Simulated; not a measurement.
A (001) slab of TiCd (P4/nmm (No. 129)), 8 planes, outer planes Cd (top) and Ti (bottom), with 8 atoms (Ti4Cd4) in a surface cell of A = 8.450 Å², as cut from the bulk:

```
CELL_PARAMETERS angstrom
2.90689 0.00000 0.00000
0.00000 2.90689 0.00000
0.00000 0.00000 30.84293
ATOMIC_POSITIONS crystal
Ti 0.50000 0.00000 0.24317
Ti 0.00000 0.50000 0.30661
Cd 0.50000 0.00000 0.38234
Cd 0.00000 0.50000 0.46213
Ti 0.50000 0.00000 0.53787
Ti 0.00000 0.50000 0.60131
Cd 0.50000 0.00000 0.67704
Cd 0.00000 0.50000 0.75683
```

All numbers below come from an electronic-structure code, DFT PBE, scalar-relativistic, plane waves, PAW. Cutoff 420 eV; k points 12×12×1 on the computed 8-atom cell (Γ-centred); Gaussian smearing, width 0.10 eV; no spin polarisation. A dipole correction removes the field between periodic images along c.

Against the same 8 atoms in the bulk, the slab as cut lies 1.461 eV higher and the relaxed slab 1.419 eV higher.

(1) Work out the surface energy before and after relaxation.

(2) What is the ideal work of this cut, per area?

Answers

(1) The slab has two faces, so γ = (E_slab − N·E_bulk)/(2A), the mean of both. As cut: 1.461/(2 × 8.450) = 0.0864 eV/Å², and 1 eV/Å² = 16.02 J/m², so γ = 1.38 J/m². Relaxed: 1.419/(2 × 8.450) = 0.0840 eV/Å² = 1.35 J/m². Relaxation recovers 3 % of the cost of cutting.

(2) Griffith's ideal work is 2γ: 2.77 J/m² if the new faces stay rigid, 2.69 J/m² if they relax. Other cuts parallel to this plane can cost less. One thickness was run, 8 planes, so γ can still shift with it.

Wall-clock times, where recorded: PBE single point (2 runs, 4 to 8 atoms), 7.6 to 88 s each; PBE cell relaxation (4 atoms), 82 s; PBE relaxation (8 atoms), 6.5 min. They ran on one thread of AMD EPYC 7B13 (Zen 3) or Arm Neoverse V2 (where recorded). This isn't a like-for-like benchmark. Some hosts were shared, and the program was a development build.
